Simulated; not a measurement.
Runs of the program on ZrSiS. It takes space group P4/nmm (No. 129, tetragonal). Conventional cell: a = 3.544 Å, b = 3.544 Å, c = 8.055 Å, α = 90.00°, β = 90.00°, γ = 90.00°. Around Zr (site symmetry 4mm) lie 5 S at 2.65 to 2.82 Å and 4 Si at 2.82 Å. Around S (site symmetry 4mm) lie 5 Zr at 2.65 to 2.82 Å. Si (site symmetry -4m2) is surrounded by 4 Si at 2.51 Å and 4 Zr at 2.82 Å.

```csv
task,level,spin,cell,k mesh,points for each segment of the path,gap on the mesh (eV),pressure (GPa),largest force (eV/Å)
band structure,RPBE,off,as given,8 × 8 × 4,14,none,(a),0.35
relaxation of cell and atoms,revPBE,off,relaxed,8 × 8 × 4,-,-,0.0,-
band structure,revPBE,off,as given,8 × 8 × 4,14,none,3.7,0.34
band structure,BLYP,off,as given,8 × 8 × 4,14,none,(b),0.38
band structure,LDA,"SOC, no magnetisation",as given,6 × 6 × 3,14,-,-5.0,(c)
```

Alike in all rows: potentials or basis built-in PAW; cutoff (eV) 420; smearing fermi-dirac 0.05 eV.

Task: Estimate the missing entries.

Result: (a) 4.4; (b) 8.7; (c) 0.24.

Caveats: the PAW data sets come from PBE, with cores solved anew for the run's functional, which leaves a small shift of forces and pressure; the plane-wave basis is chosen anew once the cell has moved, so the energies of steps on either side of that aren't comparable (some runs).

A k mesh can miss the band edges, and rows without SOC leave out spin-orbit coupling on Zr.

A gap of «none» marks a metal or a gap under the smearing width.

Wall times with 6 atoms in the input: RPBE band structure, 4.4 s; BLYP band structure, 4.5 s; revPBE band structure, 6.3 s; revPBE cell relaxation, 12 s; LDA band structure with spin-orbit coupling, 48 s. They ran on 2 threads of Intel Xeon 6975P-C (Granite Rapids). Each time covers all that its run computed. The hosts were shared, so the times are rough. The program was a development build.
